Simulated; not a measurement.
InRh: zone-centre modes under pressure

InRh, Pm-3m, a = 3.190 Å. The structure is a COD entry; whether it is the stable form wasn't checked. The program: PBEsol, PAW, 420 eV, Γ-centred 14×14×14 mesh on 2 atoms, Fermi-Dirac smearing 0.15 eV; no spin polarisation. Cell and atoms are relaxed at each pressure with the symmetry kept; optical modes at Γ by linear response, in cm⁻¹, the highest.

| P (GPa) | V (Å³/atom) | ω1 |
| --- | --- | --- |
| 0 | 16.234 | 178.2 |
| 3 | 15.966 | 185.8 |
| 10 | 15.431 | ? |

Task: Get the mode's Grüneisen parameter γ = −d ln ω/d ln V from the other rows and predict the missing frequency.

Result: ln(V/V0) = 0.0000, -0.0166, -0.0507; a line through ln(ω/ω0) of the 2 known rows gives ω1: γ = 2.516, predicted 202.4, computed 201.8. The miss is 0.3 %, or 3 % of the shift under pressure, so a constant γ serves at that level. In a metal these frequencies hang on the mesh and smearing.

Run times: 3 timed runs behind this (PBEsol phonon) took 49 to 85 s of wall time each, on one thread of Arm Neoverse N1 or Arm Neoverse V1. The hosts were shared with other jobs. The program was a development build.
